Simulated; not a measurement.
# Al2O3: an axial (c/a) deformation path

An exercise on one series of results from a longer session: the logs are not shown, and one member is left open.

Program: an electronic-structure code. Level of theory: DFT r2SCAN, scalar-relativistic, plane waves, PAW. These are calculated values, not measurements.

**The system as given**

It takes space group R3m (No. 160, trigonal). Conventional cell: a = 3.002 Å, b = 3.002 Å, c = 17.300 Å, α = 90.00°, β = 90.00°, γ = 120.00°. Al (site symmetry 3m) is surrounded by 6 O at 1.96 to 1.98 Å. Al (site symmetry 3m) has 5 O at 1.73 to 1.96 Å as nearest neighbours. Around O (site symmetry 3m) lie 3 Al at 1.73 Å. O (site symmetry 3m) is surrounded by 4 Al at 1.92 to 1.98 Å. O (site symmetry 3m) has 4 Al at 1.96 Å as nearest neighbours.

Structure file:

```
Al O
1.0
     1.50084    0.86651    5.76671
    -1.50084    0.86651    5.76671
     0.00000   -1.73302    5.76671
Al O
2 3
Direct
  0.80706 0.80706 0.80706
  0.30674 0.30674 0.30674
  0.97183 0.97183 0.97183
  0.41788 0.41788 0.41788
  0.19349 0.19349 0.19349
```

Source of the structure: the Materials Project (structure only).

Set-up of the first run:

File input.yaml:

```yaml
crystal:
  lattice:
    - [1.500843248, 0.8665122532, 5.76671378]
    - [-1.500843248, 0.8665122532, 5.76671378]
    - [0.0, -1.7330245065, 5.76671378]
  atoms:
    - { symbol: Al, position: [0.80706128, 0.80706128, 0.80706128] }
    - { symbol: Al, position: [0.30673961, 0.30673961, 0.30673961] }
    - { symbol: O, position: [0.97182741, 0.97182741, 0.97182741] }
    - { symbol: O, position: [0.41787587, 0.41787587, 0.41787587] }
    - { symbol: O, position: [0.19349481, 0.19349481, 0.19349481] }
basis:
  ecutwfc: 500
kpoints:
  mp_grid: { grid: [6, 6, 6] }
hamiltonian:
  xc: r2scan
scf:
  occupations: { method: gaussian, width: 0.1 }
output:
  forces: true
  stress: true
  eigenvalues: true
```

On the command line:

```sh
$ dft run input.yaml --threads 1 --pin off --max-ram 2560MiB --backend cpu --events-out ev --progress --plain --runs-dir out
```

Steps of the session up to this table: A first look at the start; The undisturbed cell; Point ρ = 0.850; At ρ = 1.200; At ρ = 0.920; Point ρ = 1.100; At ρ = 0.960; At ρ = 1.050; At ρ = 0.800; ρ = 1.300.

One table of the session follows, with a row left open; its other results are not shown here.

The scan, with free energies counted from the undisturbed cell:

```
    ρ  ΔE (meV/atom)  pressure (GPa)  gap on the mesh (eV)
0.800          327.4             6.2                  4.00
0.850              ?               ?                     ?
0.920           48.2            -0.1                  4.73
0.960           12.2            -0.1                  4.92
1.000            0.0             0.7                  5.09
1.050           16.0             2.6                  5.25
1.100           64.3             5.4                  5.34
1.200          249.9            13.1                  4.83
1.300          542.2            23.1                  3.68
```

**Question.** Estimate the row for ρ = 0.850.

Worked estimate for «ΔE (meV/atom)». A straight line through the neighbours (0.800, 327.4) and (0.920, 48.2) gives 327.4 + (48.2 − 327.4) × (0.850 − 0.800) / (0.920 − 0.800) = 211.1; a parabola fitted to 3 rows on both sides gives 179.9.

As computed: ΔE (meV/atom): 175.9; pressure (GPa): 2.2; gap on the mesh (eV): 4.39. In «ΔE (meV/atom)» the line misses by +35.2 and the parabola by +4.0.

Caveats from the session: The settings of these runs were drawn from a wide range and may not be converged.

Timing: 10 of the runs behind this (r2SCAN single point; inputs of 5 atoms) took 9.5 to 39 s of wall time each (median 36 s), on one thread of AMD EPYC 7R43 (Zen 3). The hosts were shared, and the program was a development build.
